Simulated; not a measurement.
GaN: the effect of functional

GaN:

```
Ga N
1.0
     3.15866    0.00000    0.00000
    -1.57933    2.73548    0.00000
     0.00000    0.00000    5.13133
Ga N
2 2
Direct
  0.66667 0.33333 0.50000
  0.33333 0.66667 0.00000
  0.66667 0.33333 0.87500
  0.33333 0.66667 0.37500
```

The cell isn't the ideal one: volume scaled by 0.98.

Alike in all runs:

- Program: an electronic-structure code
- Task: single point
- Potentials or basis: all-electron LAPW, scalar-relativistic
- Cutoff: 401 eV (chosen from the basis error)
- Basis error allowed: 0.002 eV/atom
- k mesh: 10 × 10 × 5
- Occupations: fermi-dirac, width 0.05 eV
- Spin: no spin polarisation

```csv
functional,gap on the mesh (eV),pressure (GPa),largest force (eV/Å)
LDA,?,?,?
PBEsol,2.06,5.1,0.14
r2SCAN,2.54,5.4,0.15
```

Problem. What does the run with functional LDA give?

Solution. gap on the mesh 2.12 eV; pressure -0.4 GPa; largest force 0.13 eV/Å.

Runs at the PBE level aren't shown here.

Wall-clock times with 4 atoms in the input: LDA single point, 22 s; PBEsol single point, 23 s; r2SCAN single point, 28 s. They ran on 2 threads of Arm Neoverse V2. The times give a sense of scale, and aren't a controlled comparison. The hosts were shared, and the program was a development build.
